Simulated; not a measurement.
Structure: NaLuO2 (R-3m) from a database of computed structures, at its r2SCAN minimum. It is trigonal, R-3m (No. 166); conventional cell a = 3.317 Å, c = 16.439 Å, 13.05 Å³ an atom. Na is surrounded by 6 O at 2.48 Å; Lu is surrounded by 6 O at 2.24 Å; O is surrounded by 3 Lu at 2.24 Å and 3 Na at 2.48 Å.

```yaml
crystal:
  lattice:
    - [1.65855, 0.95757, 5.47979]
    - [-1.65855, 0.95757, 5.47979]
    - [0.00000, -1.91513, 5.47979]
  atoms:
    - { symbol: Na, position: [0.00000, 0.00000, 0.00000] }
    - { symbol: Lu, position: [0.50000, 0.50000, 0.50000] }
    - { symbol: O, position: [0.23705, 0.23705, 0.23705] }
    - { symbol: O, position: [0.76295, 0.76295, 0.76295] }
```

The questions ask for values computed with a plane-wave code on this geometry. No spin polarisation and no zero-point or thermal motion.

Given (10×10×10 mesh): PBE gives a direct gap of 3.77 eV at Γ.

Task: What does r2SCAN give for the gap (10×10×10 mesh)?

Result: The r2SCAN gap is direct at Γ: 4.42 eV. The gap differs by +0.65 eV from PBE's.

Task: Estimate the gap with PBE0 on 6×6×6.

Result: With PBE0 the gap is 6.31 eV and direct, at Γ. The gap differs by +2.54 eV from PBE's.

Task: How strongly does the crystal screen a field with clamped ions (PBE)?

Result: The electronic dielectric tensor ε∞ is 3.96 along x and y, 3.09 along z. Born charges, averaged over directions: Na +1.12, Lu +3.47, O -2.29 e.

Task: What fraction of exact exchange does the dielectric-dependent hybrid take (1/ε∞ of PBE, averaged over directions)?

Result: 0.272.

The runs are scalar-relativistic, without spin-orbit coupling.

Cost: 7 timed runs behind this (inputs of 4 atoms) took 7.6 s to 3.6 min of wall time each (median 34 s), on 2 threads of Arm Neoverse V1. Of these: PBE band structure, 7.6 s; r2SCAN single point, 15 s; PBE relaxation, 26 s; r2SCAN relaxation, 34 s; PBE0 single point, 2.8 min. The times give a sense of scale, and aren't a controlled comparison. The hosts were shared, so the times are rough. The program was a development build.
